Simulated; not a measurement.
The calculation used DFT PBE, scalar-relativistic, plane waves, PAW. All cells share a 420 eV cutoff and Γ-centred k meshes spaced at most 0.3 Å⁻¹ (0.19 for metals, 2π included).

These are static lattice energies at zero pressure. The comparison covers the computed candidates alone. The k mesh leaves about 4 meV/atom of noise in metals. No run is spin-polarised.

(1) Which is lower for GaN, the rock salt or the caesium chloride structure, and by how much?

(2) Which is lower for GaN, the rock salt or the wurtzite structure, and by how much?

(3) Which is lower for GaN, the rock salt or the zinc blende structure, and by how much?

## Answers

(1) The rock salt structure, by 1146 meV/atom. It takes 9.7 Å³/atom against 10.3.

(2) The wurtzite structure, by 478 meV/atom. It takes 11.8 Å³/atom against 9.7.

(3) The zinc blende structure, by 472 meV/atom. It takes 11.8 Å³/atom against 9.7.

Time and hardware: 67 of the runs behind this (inputs of 2 to 4 atoms) took 1.9 s to 4.2 min of wall time each (median 26 s), on 1 to 8 threads of various AMD EPYC, Arm Neoverse and Intel Xeon processors (where recorded). Some hosts were shared with other jobs. The program was a development build.
